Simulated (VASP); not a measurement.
TePtSe under changes of volume

One of the cells (24.021 Å³/atom); the others are scaled copies at fixed shape and fractional positions:

```
CELL_PARAMETERS angstrom
3.93355 0.00000 0.00000
-1.96677 3.40655 0.00000
0.00000 0.00000 5.37780
ATOMIC_POSITIONS crystal
Pt 0.33333 0.66667 0.99249
Te 0.00000 0.00000 0.25261
Se 0.66667 0.33333 0.75490
```

The cell comes from a database or a generator and needn't be the stable form of this composition.

```yaml
Program: VASP 6.6.1
Functional: PBEsol
Potentials_or_basis: VASP PAW PBE potentials, release 64 (Pt, Te, Se)
Cutoff: 520 eV
k_mesh: 8 × 8 × 5
Occupations: fermi-dirac, width 0.05 eV
Spin: no spin polarisation
```

```csv
volume (Å³/atom),energy over the lowest point (meV/atom),pressure (GPa),largest force (eV/Å)
22.137,?,?,?
22.608,2.89,2.2,0.536
23.079,0.00,-0.3,0.254
24.021,13.96,-4.4,0.278
24.492,29.32,-6.1,0.452
24.962,49.41,-7.6,0.648
```

Q: What does the run at 22.137 Å³/atom give?

A: Energy over the lowest point 13.51 meV/atom; pressure 5.0 GPa; largest force 0.845 eV/Å.

Worked out: A Birch-Murnaghan fit of order 3 (a polynomial in V^(-2/3)) to the other rows has its minimum at 23.03 Å³/atom with B0 = V·E''(V) = 115 GPa and B' = 4.9 at fixed shape and positions, which overstates the stiffness. It gives 13.49 meV/atom at 22.137 Å³/atom, against the run's 13.51, and -dE/dV = 5.0 GPa, against 5.0.

Energies are extrapolated to zero smearing.

Caveats: the PAW data sets were made with another functional, which shifts forces and pressure a little.

Cost: 6 timed runs behind this (PBEsol equation of state; inputs of 3 atoms) needed 27 to 36 s of wall time each (median 35 s), on one MPI rank of Intel Xeon Platinum 8488C (Sapphire Rapids). Launch command: `mpirun -np 1 vasp_std > vasp.out`. The hosts were shared with other jobs, which can slow a run.
